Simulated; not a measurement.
CdPS₃: competing structures

Level of theory: DFT PBE, scalar-relativistic, plane waves, PAW. All cells share a 420 eV cutoff and Γ-centred k meshes spaced at most 0.3 Å⁻¹ (0.19 for metals, 2π included).

All energies are static (0 K, no zero-point motion). Larger cells and other orderings weren't all tried, so the list isn't exhaustive. For metals, differences of a few meV/atom aren't resolved. No dispersion correction is applied, so the spacing between layers, chains or molecules is poorly fixed, and with it the volume and density (CdPS3 C2/m, CdPS3 R-3). No run is spin-polarised.

```tsv
#	started from	space group	atoms	V (Å³/atom)	ΔE (meV/atom)	gap on mesh (eV)
1	database cell	C2/m (No. 12)	10	26.0	0	1.75
2	database cell	R-3 (No. 148)	10	26.0	0	1.77
3	cubic perovskite type	Pm-3m (No. 221)	5	19.1	696	0.00
```

The first two are tied within the noise. The first: Space group C2/m (No. 12), monoclinic, a = 6.297 Å, b = 10.908 Å, c = 7.824 Å, β = 105.0°. Around Cd lie 6 S at 2.76 Å; P is coordinated by 3 S at 2.05 Å and 1 P at 2.26 Å; S on Wyckoff site j (4 atoms of the primitive cell) is coordinated by 1 P at 2.05 Å; around S on Wyckoff site i (2 atoms of the primitive cell) lie 1 P at 2.05 Å. Its energy against the elements is -0.420 eV/atom. Formation energies are uncorrected and refer to the lowest elemental structures computed at the same level.

```cif
data_structure
_symmetry_space_group_name_H-M 'C2/m'
_symmetry_Int_Tables_number 12
_cell_length_a 6.2966
_cell_length_b 10.9078
_cell_length_c 7.8240
_cell_angle_alpha 90.000
_cell_angle_beta 104.955
_cell_angle_gamma 90.000
_cell_volume 519.17
loop_
_atom_site_label
_atom_site_type_symbol
_atom_site_symmetry_multiplicity
_atom_site_Wyckoff_symbol
_atom_site_fract_x
_atom_site_fract_y
_atom_site_fract_z
_atom_site_occupancy
Cd1 Cd 4 g 0.50000 0.16672 0.00000 1
P1 P 4 i 0.04787 0.00000 0.14922 1
S1 S 8 j 0.72826 0.34406 0.22542 1
S2 S 4 i 0.23964 0.00000 0.77456 1
```

The second: Space group R-3 (No. 148), trigonal, a = 6.297 Å, c = 22.755 Å. Cd is coordinated by 6 S at 2.76 Å; around P lie 3 S at 2.05 Å and 1 P at 2.26 Å; S is coordinated by 1 P at 2.05 Å.

Timing: 10 of the runs behind this (inputs of 2 to 32 atoms) needed 5.6 s to 2.5 min of wall time each (median 51 s), on 1 to 10 threads of various Arm Neoverse and Intel Xeon processors (where recorded). Some hosts were shared with other jobs. The program was a development build.
